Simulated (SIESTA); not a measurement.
A run of SIESTA 5.4.2:

The input Ti2Sn.fdf:

```
SystemName                      Ti2Sn
SystemLabel                     Ti2Sn
NumberOfSpecies                 2
NumberOfAtoms                   6
%block ChemicalSpeciesLabel
  1  50 Sn
  2  22 Ti
%endblock ChemicalSpeciesLabel

LatticeConstant                 1.0 Ang
%block LatticeVectors
     4.6530000000     0.0000000000     0.0000000000
    -2.3265000000     4.0296162038     0.0000000000
     0.0000000000     0.0000000000     5.7000000000
%endblock LatticeVectors
AtomicCoordinatesFormat         Fractional
%block AtomicCoordinatesAndAtomicSpecies
     0.6666666667     0.3333333333     0.7500000000  1  Sn
     0.3333333333     0.6666666667     0.2500000000  1  Sn
     0.0000000000     0.0000000000     0.5000000000  2  Ti
     0.0000000000     0.0000000000     0.0000000000  2  Ti
     0.6666666667     0.3333333333     0.2500000000  2  Ti
     0.3333333333     0.6666666667     0.7500000000  2  Ti
%endblock AtomicCoordinatesAndAtomicSpecies

%block kgrid.MonkhorstPack
    7   0   0  0.0
    0   7   0  0.0
    0   0   5  0.0
%endblock kgrid.MonkhorstPack
XC.Functional                   GGA
XC.Authors                      PBE
PAO.BasisSize                   DZP
PAO.EnergyShift                 0.003 Ry
Mesh.Cutoff                     800 Ry
OccupationFunction              FD
ElectronicTemperature           0.05 eV
MaxSCFIterations                120
SCF.MustConverge                false
SCF.Mixer.Method                Pulay
SCF.Mixer.Weight                0.25
SCF.Mixer.History               8
SCF.DM.Tolerance                5.0e-05
SCF.H.Tolerance                 1.0e-03 eV
WriteForces                     true
Charge.Mulliken                 end
Charge.Hirshfeld                end
Charge.Voronoi                  end
SaveRho                         true
SaveElectrostaticPotential      true
%block PAO.Basis
  Sn 4
  n=5 0 2
    6.432 0.000
  n=5 1 2
    8.686 0.000
  n=4 2 2
    3.759 0.000
  n=5 2 1
    8.686
  Ti 5
  n=3 0 2
    3.144 0.000
  n=4 0 2
    8.756 0.000
  n=3 1 2
    3.568 0.000
  n=4 1 1
    8.756
  n=3 2 2
    6.267 0.000
%endblock PAO.Basis
```

Potentials or basis: PseudoDojo 0.4 standard (PBE files), DZP (energy shift 0.003 Ry; two zetas on semicore shells).

Command:

```console
$ siesta < Ti2Sn.fdf > Ti2Sn.out 2>&1
```

Hardware: 1 thread of Arm Neoverse V2 (shared host).

Question: Estimate the wall time of this run.

Answer: Run time: 4.5 min on 1 thread of Arm Neoverse V2, with other jobs on the host, peak memory 0.73 GiB. Counts: scf iterations 11, k points 123, bands 138.
